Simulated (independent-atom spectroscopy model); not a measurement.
## Simulated characterisation of Ba₃Lu₄O₉

Density 8.028 g/cm³ (from a cell in the Crystallography Open Database); formula mass 1260 g/mol; mass fractions Ba 32.8 %, Lu 55.7 %, O 11.5 %.

**Ion backscattering.** Calculated for a thin film: kinematic factor at the mean atomic weight, Rutherford cross section in the laboratory frame with L'Ecuyer screening, area = atoms × cross section. Energy loss, isotope splitting and nuclear resonances are left out, resolution is ideal, and atoms about as light as the ion give no peak.

Conditions: 2.3 MeV ⁴He ions, scattering angle 170°.

```
energy (keV)  assignment  relative intensity  kinematic factor  cross section (b/sr)
         834           O                 2.5            0.3625                0.0560
        2049          Ba                46.8            0.8907                  3.09
        2100          Lu               100.0            0.9132                  4.95
```

**Neutron scattering length density.** Calculated from tabulated bound coherent scattering lengths (real part) and cross sections, with absorption scaled as 1/v; nuclear scattering only. The compound holds a resonant absorber, so the scattering length and the 1/v rule are uncertain.

Wavelength 10 Å.

* Scattering length density: 3.71 × 10⁻⁶ Å⁻²
* Absorption coefficient: 6.41 cm⁻¹
* Incoherent coefficient: 0.0125 cm⁻¹
* N × coherent cross section (no crystal structure): 0.284 cm⁻¹
* 1/e length, absorption and incoherent: 1.56 mm
* X-ray scattering length density at Cu Kα (rₑNΣf₁, Henke): 53.6 × 10⁻⁶ Å⁻²
